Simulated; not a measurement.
Write the native input for the program that does the following.

```
Task                : relaxation of cell and atoms
Functional          : RPBE
Dispersion          : D4
Potentials or basis : built-in PAW
Cutoff              : 420 eV (not typed: the program's choice for these potentials)
k mesh              : 8 × 8 × 5
Occupations         : fermi-dirac, width 0.05 eV
Spin                : no spin polarisation
```

Crystal: SnS2 (Berndtite-2T).

```
Sn S
1.0
     3.63900    0.00000    0.00000
    -1.81950    3.15147    0.00000
     0.00000    0.00000    5.86800
Sn S
1 2
Cartesian
  0.0000 0.0000 0.0000
  1.8195 1.0505 4.4010
  0.0000 2.1010 1.4670
```

One way to write it, as run:

input.yaml

```yaml
crystal:
  lattice:
    - [3.639, 0.0, 0.0]
    - [-1.8195, 3.1514664444, 0.0]
    - [0.0, 0.0, 5.868]
  atoms:
    - { symbol: Sn, position: [0.0, 0.0, 0.0] }
    - { symbol: S, position: [0.6666666667, 0.3333333333, 0.75] }
    - { symbol: S, position: [0.3333333333, 0.6666666667, 0.25] }
hamiltonian:
  xc: rpbe
  pseudopotentials: { kind: paw }
  dispersion: d4
kpoints:
  mp_grid: { grid: [8, 8, 5] }
scf:
  occupations: { method: fermi_dirac, width: 0.05 }
output:
  forces: true
  stress: true
  write_density: true
  write_potential: true
  elf: true
  volumetric_format: npy
relax:
  f_tol: 0.01
  max_steps: 40
  cell: { stress_tol: 0.05 }
```

Potentials or basis: built-in PAW.

Launch:

```bash
$ dft run input.yaml --threads 2 --pin off --max-ram 5120MiB --backend cpu --events-out ev --progress --plain --runs-dir out
```

Results of the run:

| Property | Result |
| --- | --- |
| Relaxed volume | 21.71 Å³/atom |
| Relaxed cell | a = 3.653 Å, b = 3.653 Å, c = 5.635 Å, α = 90.00°, β = 90.00°, γ = 120.00° |
| Space group after relaxing (to 0.05 Å) | P-3m1 (No. 164) |
| Energy gained by relaxing | 5.3 meV/atom |
| Ionic steps | 6 |
| Pressure after relaxing | 0.0 GPa |
| Band gap on the k mesh | 1.30 eV, indirect (least direct gap 1.72 eV) |

Caveat: odd divisions of the mesh miss points on the zone boundary, where band edges often lie, so the gap on the mesh can be too wide; the plane-wave basis is chosen anew once the cell has moved, so the energies of steps on either side of that aren't comparable; spin-orbit coupling is left out, which moves the levels of the heavy elements; the PAW data sets come from PBE, with cores solved anew for the run's functional, which leaves a small shift of forces and pressure.

It took 7 s on 2 threads of Intel(R) Xeon(R) 6975P-C (Granite Rapids), with other jobs on the host, peak memory 0.41 GiB.
